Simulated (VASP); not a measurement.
# MgSe (F-43m) in VASP: band structure with HSE06

Aim: the band structure of MgSe with HSE06.

Everything below comes from runs of VASP 6.6.1. Logs are shortened: lines on timing, memory, paths and dates and some standing lists are left out, and cuts for length are marked.

### 1 Starting point

It takes space group F-43m (No. 216, cubic). Conventional cell: a = 5.938 Å, b = 5.938 Å, c = 5.938 Å, α = 90.00°, β = 90.00°, γ = 90.00°. Around Se (site symmetry -43m) lie 4 Mg at 2.57 Å. Mg (site symmetry -43m) is surrounded by 4 Se at 2.57 Å.

The cell comes from a database or a generator and needn't be the stable form of this composition.

### 2 Band structure, HSE06

POSCAR

```
MgSe
1.0
    0.0000000000      2.9689276942      2.9689276942
    2.9689276942      0.0000000000      2.9689276942
    2.9689276942      2.9689276942      0.0000000000
Se Mg
1 1
Direct
    0.7500000000      0.7500000000      0.7500000000
    0.0000000000      0.0000000000      0.0000000000
```

INCAR.step1

```
ALGO = Normal
EDIFF = 1E-5
ENCUT = 520
GGA = PE
ISIF = 2
ISMEAR = 0
LASPH = T
LCHARG = F
LREAL = F
LWAVE = T
NBANDS = 11
NELM = 60
PREC = Accurate
SIGMA = 0.02
```

INCAR.step2

```
ALGO = Normal
EDIFF = 1E-7
ENCUT = 520
GGA = PE
HFSCREEN = 0.2
ISIF = 2
ISMEAR = 0
ISTART = 1
LASPH = T
LCHARG = F
LHFCALC = T
LREAL = F
LWAVE = F
NBANDS = 11
NELM = 60
PREC = Accurate
PRECFOCK = Fast
SIGMA = 0.02
```

KPOINTS

```
k-points
0
Gamma
  6 6 6
```

KPOINTS_OPT

```
path GXWKGLUWLK,UX
12
line-mode
reciprocal
 0.0000000000  0.0000000000  0.0000000000  G
 0.5000000000  0.0000000000  0.5000000000  X

 0.5000000000  0.0000000000  0.5000000000  X
 0.5000000000  0.2500000000  0.7500000000  W

 0.5000000000  0.2500000000  0.7500000000  W
 0.3750000000  0.3750000000  0.7500000000  K

 0.3750000000  0.3750000000  0.7500000000  K
 0.0000000000  0.0000000000  0.0000000000  G

 0.0000000000  0.0000000000  0.0000000000  G
 0.5000000000  0.5000000000  0.5000000000  L

 0.5000000000  0.5000000000  0.5000000000  L
 0.6250000000  0.2500000000  0.6250000000  U

 0.6250000000  0.2500000000  0.6250000000  U
 0.5000000000  0.2500000000  0.7500000000  W

 0.5000000000  0.2500000000  0.7500000000  W
 0.5000000000  0.5000000000  0.5000000000  L

 0.5000000000  0.5000000000  0.5000000000  L
 0.3750000000  0.3750000000  0.7500000000  K

 0.6250000000  0.2500000000  0.6250000000  U
 0.5000000000  0.0000000000  0.5000000000  X
```

Potentials or basis: VASP PAW PBE potentials, release 64 (Se, Mg).

Launch:

```sh
> cat potpaw_PBE.64/Se/POTCAR potpaw_PBE.64/Mg/POTCAR > POTCAR
> cp INCAR.step1 INCAR
> mpirun -np 1 vasp_std > vasp.out
> cp INCAR.step2 INCAR
> mpirun -np 1 vasp_std > vasp.out
```

OUTCAR:

```text
EDIFF = 1E-7
   ENCUT = 520
   GGA = PE
   HFSCREEN = 0.2
   ISIF = 2
   ISMEAR = 0
   ISTART = 1
   LASPH = T
   LHFCALC = T
   LREAL = F
   NELM = 60
   PREC = Accurate
   PRECFOCK = Fast

 ion  position               nearest neighbor table
   1  0.750  0.750  0.750-   2 2.57   2 2.57   2 2.57   2 2.57
   2  0.000  0.000  0.000-   1 2.57   1 2.57   1 2.57   1 2.57

  LATTYP: Found a face centered cubic cell.
 ALAT       =     5.9378553884

  Lattice vectors:

 A1 = (   0.0000000000,   2.9689276942,   2.9689276942)
 A2 = (   2.9689276942,   0.0000000000,   2.9689276942)
 A3 = (   2.9689276942,   2.9689276942,   0.0000000000)

Analysis of symmetry for initial positions (statically):
=====================================================================
 Subroutine PRICEL returns:
 Original cell was already a primitive cell.

 Routine SETGRP: Setting up the symmetry group for a
 face centered cubic supercell.

 Subroutine GETGRP returns: Found 24 space group operations
 (whereof 24 operations were pure point group operations)
 out of a pool of 48 trial point group operations.

The static configuration has the point symmetry T_d .

Analysis of symmetry for dynamics (positions and initial velocities):
=====================================================================
 Subroutine PRICEL returns:
 Original cell was already a primitive cell.

 Routine SETGRP: Setting up the symmetry group for a
 face centered cubic supercell.

 Subroutine GETGRP returns: Found 24 space group operations
 (whereof 24 operations were pure point group operations)
 out of a pool of 48 trial point group operations.

The dynamic configuration has the point symmetry T_d .

 Subroutine INISYM returns: Found 24 space group operations
 (whereof 24 operations are pure point group operations),
 and found     1 'primitive' translations

----------------------------------------------------------------------------------------

                                     Primitive cell

  volume of cell :      52.3394

  direct lattice vectors                    reciprocal lattice vectors
     0.000000000  2.968927694  2.968927694    -0.168410972  0.168410972  0.168410972
     2.968927694  0.000000000  2.968927694     0.168410972 -0.168410972  0.168410972
     2.968927694  2.968927694  0.000000000     0.168410972  0.168410972 -0.168410972

  length of vectors
     4.198697811  4.198697811  4.198697811     0.291696361  0.291696361  0.291696361

  position of ions in fractional coordinates (direct lattice)
     0.750000000  0.750000000  0.750000000
     0.000000000  0.000000000  0.000000000

  ion indices of the primitive-cell ions
   primitive index   ion index
                 1           1
                 2           2

----------------------------------------------------------------------------------------

 KPOINTS: k-points

Automatic generation of k-mesh.
 Grid dimensions read from file:
 generate k-points for:    6    6    6

 Generating k-lattice:

  Cartesian coordinates                     Fractional coordinates (reciprocal lattice)
    -0.028068495  0.028068495  0.028068495     0.166666667  0.000000000  0.000000000
     0.028068495 -0.028068495  0.028068495     0.000000000  0.166666667  0.000000000
     0.028068495  0.028068495 -0.028068495     0.000000000  0.000000000  0.166666667

  Length of vectors
     0.048616060  0.048616060  0.048616060

  Shift w.r.t. Gamma in fractional coordinates (k-lattice)
     0.000000000  0.000000000  0.000000000

 Subroutine IBZKPT returns following result:
 ===========================================

 Found     16 irreducible k-points:

 Following reciprocal coordinates:
            Coordinates               Weight
  0.000000  0.000000  0.000000      1.000000
  0.166667  0.000000  0.000000      8.000000
  0.333333  0.000000  0.000000      8.000000
  0.500000  0.000000  0.000000      4.000000
  0.166667  0.166667  0.000000      6.000000
  0.333333  0.166667  0.000000     24.000000
[... 8 lines left out ...]
 -0.333333  0.333333  0.166667     24.000000
 -0.333333  0.500000  0.166667     12.000000
   k-points           NKPTS =     16   k-points in BZ     NKDIM =    216   number of bands    NBANDS=     11
   number of dos      NEDOS =    301   number of ions     NIONS =      2
   total plane-waves  NPLWV =  32768
   dimension x,y,z NGX =    32 NGY =   32 NGZ =   32
   dimension x,y,z NGXF=    64 NGYF=   64 NGZF=   64
   ions per type =               1   1
   NGX,Y,Z   is equivalent  to a cutoff of  12.67, 12.67, 12.67 a.u.
   NGXF,Y,Z  is equivalent  to a cutoff of  25.34, 25.34, 25.34 a.u.
 SYSTEM =  unknown system
   PREC   = accura    normal or accurate (medium, high low for compatibility)
   ISTART =      1    job   : 0-new  1-cont  2-samecut
   ICHARG =      0    charge: 1-file 2-atom 10-const
   ISPIN  =      1    spin polarized calculation?
   LNONCOLLINEAR =      F non collinear calculations
   LSORBIT =      F    spin-orbit coupling
   LASPH  =      T    aspherical Exc in radial PAW
   ENCUT  =  520.0 eV  38.22 Ry    6.18 a.u.   7.81  7.81  7.81*2*pi/ulx,y,z
   NELM   =     60;   NELMIN=  2; NELMDL=  0     # of ELM steps
   EDIFF  = 0.1E-06   stopping-criterion for ELM
   LREAL  =      F    real-space projection
   EDIFFG = 0.1E-05   stopping-criterion for IOM
   NSW    =      0    number of steps for IOM
   IBRION =     -1    ionic relax: 0-MD 1-quasi-New 2-CG
   NFREE  =      0    steps in history (QN), initial steepest desc. (CG)
   ISIF   =      2    stress and relaxation
   ISYM   =      3    0-nonsym 1-usesym 2-fastsym
   POTIM  = 0.5000    time-step for ionic-motion
   TEBEG  =    0.0;   TEEND  =   0.0 temperature during run
   PSTRESS=    0.0 pullay stress
   NELECT =       8.0000    total number of electrons
   NUPDOWN=      -1.0000    fix difference up-down
   EMIN   =  10.00;   EMAX   =-10.00  energy-range for DOS
   EFERMI =   0.00;   METHOD = LEGACY
   ISMEAR =     0;   SIGMA  =   0.02  broadening in eV -4-tet -1-fermi 0-gaus
   EFERMI_NEDOS =   21; number of points for ismear=-14 and -15
   IALGO  =     38    algorithm
   IMIX   =      1    mixing-type and parameters
     AMIX     =   0.40;   BMIX     =  1.00
     AMIX_MAG =   1.60;   BMIX_MAG =  1.00
  volume/ion in A,a.u.               =      26.17       176.60
  Fermi-wavevector in a.u.,A,eV,Ry     =   0.875310  1.654096 10.424342  0.766168
  Thomas-Fermi vector in A             =   1.994963
   LORBIT       =      0    0 simple, 1 ext, 2 COOP (PROOUT), +10 PAW based schemes
   GGA     = PE    functional components
   LHFCALC =     T    Hartree Fock is set to
   PRECFOCK=fast      Normal, Fast or Accurate (Low or Medium for compatibility)
   ENCUT4O =  -1.0   cutoff for four orbital integrals eV
   NKREDX  =     1    reduce k-point grid by
   NKREDY  =     1    reduce k-point grid by
   NKREDZ  =     1    reduce k-point grid by
   AEXX    =    0.2500 exact exchange contribution
   HFSCREEN=    0.2000 screening length (either q_TF or 0.3 A-1)
   HFSCREENC=   0.2000 screening length for correlation (either q_TF or 0.3 A-1)
   ENCUTFOCK=  -1.0 apply spherical cutoff to Coloumb kernel
   IVDW    =     0    specifies the selected vdW correction
   LEPSILON=     F    determine dielectric tensor
   LRPA    =     F    only Hartree local field effects (RPA)
 non-spin polarized calculation
 Gauss-broadening in eV      SIGMA  =   0.02
  energy-cutoff  :      520.00
  volume of cell :       52.34
 maximum number of plane-waves:      1420
  NGX = 18; NGY = 18; NGZ = 18

 number of electron       7.9999999 magnetization

 Free energy of the ion-electron system (eV)
  ---------------------------------------------------
  ext. energy  EPLUGINS =         0.00000000
  ---------------------------------------------------
  free energy    TOTEN  =        -8.81110338 eV

  energy without entropy =       -8.81110338  energy(sigma->0) =       -8.81110338

 E-fermi :   0.1336     XC(G=0):  -6.8593

 val. band max:        0.0177599361   @ k =   0.0000   0.0000   0.0000
 cond. band min:       3.6629603496   @ k =   0.0000   0.0000   0.0000
 fundamental gap:      3.6452004135
 Fermi energy:         0.1335541701

 k-point     1 :       0.0000    0.0000    0.0000
  band No.  band energies     occupation
      1     -12.6855      2.00000
      2       0.0178      2.00000
      3       0.0178      2.00000
      4       0.0178      2.00000
      5       3.6630      0.00000
      6       8.2711      0.00000
      7       8.2711      0.00000
      8       8.2711      0.00000
      9      11.5582      0.00000
     10      11.5582      0.00000
     11      12.9738      0.00000

 k-point     2 :       0.1667    0.0000    0.0000
  band No.  band energies     occupation
      1     -12.5422      2.00000
      2      -1.2065      2.00000
      3      -0.0926      2.00000
      4      -0.0926      2.00000
      5       4.7585      0.00000
      6       8.0730      0.00000
      7       8.5426      0.00000
      8       8.5426      0.00000
      9      10.8187      0.00000
     10      10.8187      0.00000
     11      12.6004      0.00000

 k-point     3 :       0.3333    0.0000    0.0000
  band No.  band energies     occupation
      1     -12.2254      2.00000
      2      -2.8140      2.00000
      3      -0.2927      2.00000
      4      -0.2927      2.00000
      5       5.3489      0.00000
      6       8.3236      0.00000
      7       8.3236      0.00000
      8       8.8816      0.00000
      9      11.7428      0.00000
     10      11.7428      0.00000
     11      11.9770      0.00000
[... 155 lines left out ...]
 k-point    15 :      -0.3333    0.3333    0.1667
  band No.  band energies     occupation
      1     -11.8886      2.00000
      2      -2.8775      2.00000
      3      -1.8700      2.00000
      4      -1.0198      2.00000
      5       6.3440      0.00000
      6       7.3843      0.00000
      7       9.0413      0.00000
      8       9.8632      0.00000
      9      11.4229      0.00000
     10      13.4969      0.00000
     11      15.0955      0.00000

 k-point    16 :      -0.3333    0.5000    0.1667
  band No.  band energies     occupation
      1     -11.8340      2.00000
      2      -2.8618      2.00000
      3      -1.7523      2.00000
      4      -1.4147      2.00000
      5       5.5331      0.00000
      6       7.2324      0.00000
      7       9.7093      0.00000
      8      10.1246      0.00000
      9      12.8816      0.00000
     10      14.3536      0.00000
     11      14.9878      0.00000

------------------------ aborting loop because EDIFF is reached ----------------------------------------

  FORCE on cell =-STRESS in cart. coord.  units (eV):
  Direction    XX          YY          ZZ          XY          YZ          ZX
  --------------------------------------------------------------------------------------
  -------------------------------------------------------------------------------------
  Total        0.0586502      0.0586502      0.0586502      0.0000000     -0.0000000      0.0000000
  in kB        1.7953592      1.7953592      1.7953592      0.0000000     -0.0000000      0.0000000
  external PRESSURE =       1.7953592 kB  Pullay stress =       0.0000000 kB

 VOLUME and BASIS-vectors are now :
 -----------------------------------------------------------------------------
  energy-cutoff  :      520.00
  volume of cell :       52.34
      direct lattice vectors                 reciprocal lattice vectors
     0.000000000  2.968927694  2.968927694    -0.168410972  0.168410972  0.168410972
     2.968927694  0.000000000  2.968927694     0.168410972 -0.168410972  0.168410972
     2.968927694  2.968927694  0.000000000     0.168410972  0.168410972 -0.168410972

 POSITION                                       TOTAL-FORCE (eV/Angst)
 -----------------------------------------------------------------------------------
      4.45339      4.45339      4.45339         0.000000      0.000000      0.000000
      0.00000      0.00000      0.00000        -0.000000     -0.000000     -0.000000
 -----------------------------------------------------------------------------------
    total drift:                                0.000000     -0.000000      0.000000

  FREE ENERGIE OF THE ION-ELECTRON SYSTEM (eV)
  ---------------------------------------------------
  free  energy   TOTEN  =        -8.8111033791 eV

  energy  without entropy=       -8.8111033791  energy(sigma->0) =       -8.81110338
```

Run time: 23 min. Hardware: 1 thread of Intel Xeon 6975P-C (Granite Rapids), shared host; peak memory 0.41 GiB.

What came out:

* Free energy: -8.8111 eV
* Pressure: 0.2 GPa
* Band gap on the k mesh: 3.65 eV, direct
* Band gap along the path: 3.65 eV, direct

Levels at the corners of the path, in eV from the valence-band top:
| point | band 1 | band 2 | band 3 | band 4 | band 5 | band 6 | band 7 | band 8 |
| --- | --- | --- | --- | --- | --- | --- | --- | --- |
| Γ | -12.70 | 0.00 | 0.00 | 0.00 | 3.65 | 8.25 | 8.25 | 8.25 |
| X | -11.86 | -3.20 | -1.21 | -1.21 | 4.33 | 5.90 | 12.12 | 12.67 |
| X | -11.86 | -3.20 | -1.21 | -1.21 | 4.33 | 5.90 | 12.12 | 12.67 |
| W | -11.85 | -2.68 | -2.04 | -1.50 | 6.17 | 8.36 | 8.73 | 8.79 |
| W | -11.85 | -2.68 | -2.04 | -1.50 | 6.17 | 8.36 | 8.73 | 8.79 |
| K | -11.87 | -2.86 | -2.09 | -0.96 | 5.26 | 7.48 | 10.35 | 10.70 |
| K | -11.87 | -2.86 | -2.09 | -0.96 | 5.26 | 7.48 | 10.35 | 10.70 |
| Γ | -12.70 | 0.00 | 0.00 | 0.00 | 3.65 | 8.25 | 8.25 | 8.25 |
| Γ | -12.70 | 0.00 | 0.00 | 0.00 | 3.65 | 8.25 | 8.25 | 8.25 |
| L | -12.07 | -3.49 | -0.40 | -0.40 | 5.26 | 8.03 | 8.03 | 9.33 |
| L | -12.07 | -3.49 | -0.40 | -0.40 | 5.26 | 8.03 | 8.03 | 9.33 |
| U | -11.87 | -2.86 | -2.09 | -0.96 | 5.26 | 7.48 | 10.35 | 10.70 |
| U | -11.87 | -2.86 | -2.09 | -0.96 | 5.26 | 7.48 | 10.35 | 10.70 |
| W | -11.85 | -2.68 | -2.04 | -1.50 | 6.17 | 8.36 | 8.73 | 8.79 |
| W | -11.85 | -2.68 | -2.04 | -1.50 | 6.17 | 8.36 | 8.73 | 8.79 |
| L | -12.07 | -3.49 | -0.40 | -0.40 | 5.26 | 8.03 | 8.03 | 9.33 |
| L | -12.07 | -3.49 | -0.40 | -0.40 | 5.26 | 8.03 | 8.03 | 9.33 |
| K | -11.87 | -2.86 | -2.09 | -0.96 | 5.26 | 7.48 | 10.35 | 10.70 |
| U | -11.87 | -2.86 | -2.09 | -0.96 | 5.26 | 7.48 | 10.35 | 10.70 |
| X | -11.86 | -3.20 | -1.21 | -1.21 | 4.33 | 5.90 | 12.12 | 12.67 |

Caveat: the PAW data sets were made with another functional, which shifts forces and pressure a little.
